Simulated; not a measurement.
A plane-wave DFT run (scalar-relativistic PAW potentials unless the input names others): input and command.

```yaml
crystal:
  lattice:
    - [4.6174193813, -2.065143807, 0.0080006592]
    - [4.6174193813, 2.065143807, 0.0080006592]
    - [-1.7340982178, 0.0, 5.5088751037]
  atoms:
    - { symbol: Ti, position: [0.0, 0.0, 0.5] }
    - { symbol: Ti, position: [0.3379621972, 0.3379621972, 0.1734419124] }
    - { symbol: Ti, position: [0.6620378028, 0.6620378028, 0.8265580876] }
    - { symbol: Ti, position: [0.3497529777, 0.3497529777, 0.6737203677] }
    - { symbol: Ti, position: [0.6502470223, 0.6502470223, 0.3262796323] }
    - { symbol: O, position: [0.1697762465, 0.1697762465, 0.3407723559] }
    - { symbol: O, position: [0.8302237535, 0.8302237535, 0.6592276441] }
    - { symbol: O, position: [0.1712205529, 0.1712205529, 0.8329140993] }
    - { symbol: O, position: [0.8287794471, 0.8287794471, 0.1670859007] }
    - { symbol: O, position: [0.5, 0.5, 0.0] }
basis:
  ecutwfc: 420
kpoints:
  mp_grid: { grid: [10, 10, 6] }
hamiltonian:
  xc: pbe
scf:
  occupations: { method: tetrahedron_uncorrected }
  algorithm: direct_min
output:
  forces: true
  eigenvalues: true
  stress: true
```

```bash
dft run input.yaml --threads 2 --pin off --max-ram 5120MiB --backend cpu --events-out ev --progress --plain --runs-dir out
```

Abridged log:
```
Error: inconsistent input (scf.algorithm, scf.occupations.method): direct minimisation with tetrahedron occupations — the free energy that is minimised is that of smeared or fixed occupations, and a tetrahedron fill has neither; use a smearing scheme or fixed occupations, or the default algorithm without scf.convergence.dm_fallback
```

Apart from outputs, empty bands and the relaxation, which only the reference makes, the input differs from a reference run on usual settings in scf.occupations.width: 0.1 → not typed; scf.occupations.method: "gaussian" → "tetrahedron_uncorrected"; scf.algorithm: not typed → "direct_min". The reference, at the same geometry, ended its own course with pressure 6.26 GPa, largest force 0.008 eV/Å, no gap on the mesh. The program refused this input.